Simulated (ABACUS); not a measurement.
**NbC (Niobocarbide): equation of state with PBEsol**

NbC (Niobocarbide):

```
CELL_PARAMETERS angstrom
0.00000 2.23455 2.23455
2.23455 0.00000 2.23455
2.23455 2.23455 0.00000
ATOMIC_POSITIONS crystal
Nb 0.00000 0.00000 0.00000
C 0.50000 0.50000 0.50000
```

```json
{"Program": "ABACUS 3.10.1", "Task": "equation of state", "Functional": "PBEsol", "Potentials or basis": "PseudoDojo NC SR 0.4.1 PBEsol standard", "Cutoff": "1116 eV", "Density cutoff": "4463 eV", "Basis": "plane waves", "k mesh": "10 × 10 × 10", "Occupations": "fermi-dirac, width 0.05 eV", "Spin": "no spin polarisation"}
```

```yaml
Equilibrium_volume: 11.03 Å³/atom
Bulk_modulus: 320 GPa
Pressure_derivative_of_the_bulk_modulus: 4.2
```

Energy against volume, from the lowest point:
```
volume (Å³/atom)  energy (meV/atom)
          10.488              27.87
          10.711               8.69
          10.934               0.00
          11.158               0.75
          11.381               9.99
          11.604              26.87
          11.827              50.63
```

All runs of the series together: 34 s on 4 threads of Intel(R) Xeon(R) 6975P-C (Granite Rapids), on a shared host.
